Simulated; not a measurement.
Superlattices of relaxed bulk GaAs (F-43m, 23.71 Å³/atom, gap on the mesh 0.16 eV) and GaP in the same structure; m/n counts planes of the exchanged element, first for GaAs. Cell and atoms are relaxed, and the formation energy counts from both relaxed end members.

Computed with DFT PBE, scalar-relativistic, plane waves, PAW.

Cutoff 420 eV, Gaussian smearing of 0.10 eV, energies at zero smearing, symmetry of each start kept, no spin polarisation.

```
          start atoms k mesh formation energy (meV/atom) volume (Å³/atom) gap on the mesh (eV)
1/1 along [001]      4   8×8×6                          9.1             22.24                  0.80
1/5 along [110]     12   8×6×4                          3.2             21.31                  1.25
2/4 along [001]     12   8×8×2                          7.0             21.77                  1.01
1/2 along [001]      6   8×8×8                          7.4             21.78                  1.04
```

Cost: 9 timed runs behind this (inputs of 2 to 12 atoms) took 4 s to 2.7 min of wall time each (median 28 s), on 1 to 2 threads of Arm Neoverse V2 or Intel Xeon 6975P-C (Granite Rapids), where recorded. Some hosts were shared, and the program was a development build.
